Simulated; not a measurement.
LuSb, DFT, PBE, PAW with the program's default frozen-core files, scalar-relativistic, on 1 thread of Arm Neoverse V2 (shared host).

Command: `dft run input.yaml --threads 1 --pin off --max-ram 2048MiB --backend cpu --events-out ev --progress --plain --runs-dir out`

```yaml
crystal:
  lattice:
    - [0.0, 3.0393308489, 3.0393308489]
    - [3.0393308489, 0.0, 3.0393308489]
    - [3.0393308489, 3.0393308489, 0.0]
  atoms:
    - { symbol: Lu, position: [0.0, 0.0, 0.0] }
    - { symbol: Sb, position: [0.5, 0.5, 0.5] }
kpoints:
  mp_grid: { grid: [12, 12, 12] }
scf:
  occupations: { method: fermi_dirac, width: 0.05 }
hamiltonian:
  xc: pbe
  pseudopotentials: { kind: paw }
output:
  forces: true
  stress: true
relax:
  f_tol: 0.005
  max_steps: 50
  cell: {}
```

**Question.** How large is the problem that the program sets up?

**Answer.** 72 irreducible k-points, 1067 plane waves at Γ, 24 bands.

**Question.** About how long does it take?

**Answer.** 16 s of wall time for 24 SCF iterations over 3 geometries. Times on shared machines scatter by tens of per cent.
